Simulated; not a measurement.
## What is wrong with this input? (C)

Someone meant to compute C with PBE, plane waves and PAW and wrote this input.

```yaml
crystal:
  lattice:
    - [1.22804797, -2.12706182, 0.0]
    - [1.22804797, 2.12706182, 0.0]
    - [0.0, 0.0, 7.17326776]
  atoms:
    - { symbol: C, position: [0.08337946, 0.91662054, 0.7531376] }
    - { symbol: C, position: [0.58337946, 0.41662054, 0.2468624] }
    - { symbol: C, position: [0.91662054, 0.08337946, 0.2468624] }
    - { symbol: C, position: [0.41662054, 0.58337946, 0.7531376] }
basis:
  ecutwfc: 420
kpoints:
  mp_grid: { grid: [18, 18, 6] }
hamiltonian:
  xc: pbe
scf:
  occupations: { method: gaussian, width: 0.1 }
output:
  forces: true
  stress: true
  eigenvalues: true
magnetization:
  spin_orbit: true
```

Command:

```bash
dft run input.yaml --threads 1 --pin off --max-ram 2560MiB --backend cpu --events-out ev --progress --plain --runs-dir out
```

Output, shortened:

```text
Error: inconsistent input (magnetization.spin_orbit, magnetization.noncollinear): true requires noncollinear: true — spin–orbit coupling acts on 2-spinor wavefunctions; set both flags
```

Problem. Which fault does the input hold?
A. A cutoff meant in rydberg typed as eV
B. A functional's name that the program doesn't know
C. Spin-orbit coupling without non-collinear spin
D. A relaxation cut at too few steps
E. A Hubbard U on a shell that the atom lacks

Solution. C. The coupling acts on two-component spinors. The cure is the spin-orbit key removed, as no coupling was intended (to keep it, non-collinear spin must be switched on).

The change to the input:

```diff
-magnetization:
-  spin_orbit: true
```

The mended run converges, with a largest force of 0.026 eV/Å, a pressure of 3.75 GPa.

Time of the mended run: 9.6 s on 1 thread of Intel(R) Xeon(R) Platinum 8259CL CPU @ 2.50GHz (Skylake/Cascade Lake), with other jobs on the host, peak memory 0.46 GiB.

This form isn't the element's structure at ambient conditions.